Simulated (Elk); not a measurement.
## LuN: equation of state with PBEsol

Crystal: LuN.

```
Lu N
1.0
     0.00000    2.38300    2.38300
     2.38300    0.00000    2.38300
     2.38300    2.38300    0.00000
Lu N
1 1
Cartesian
  0.0000 0.0000 0.0000
  2.3830 2.3830 2.3830
```

| Item | Value |
| --- | --- |
| Program | Elk 11.2.3 (patched build) |
| Task | equation of state |
| Functional | PBEsol |
| Potentials or basis | APW+lo converged |
| rgkmax | 10 |
| k mesh | 10 × 10 × 10 |
| Occupations | fermi-dirac, width 0.05 eV |
| Spin | no spin polarisation |

* Equilibrium volume: 12.98 Å³/atom
* Bulk modulus: 183 GPa
* Pressure derivative of the bulk modulus: 4.1

Energy against volume, from the lowest point:
```csv
volume (Å³/atom),energy (meV/atom)
12.720,3.18
12.991,0.00
13.262,3.25
13.532,12.30
13.803,26.57
14.074,45.54
14.344,68.74
```

All runs of the series together: 4.8 min on 4 threads of Arm Neoverse V1, with other jobs on the host.

Spin-orbit coupling is left out, which matters for the levels of Lu.
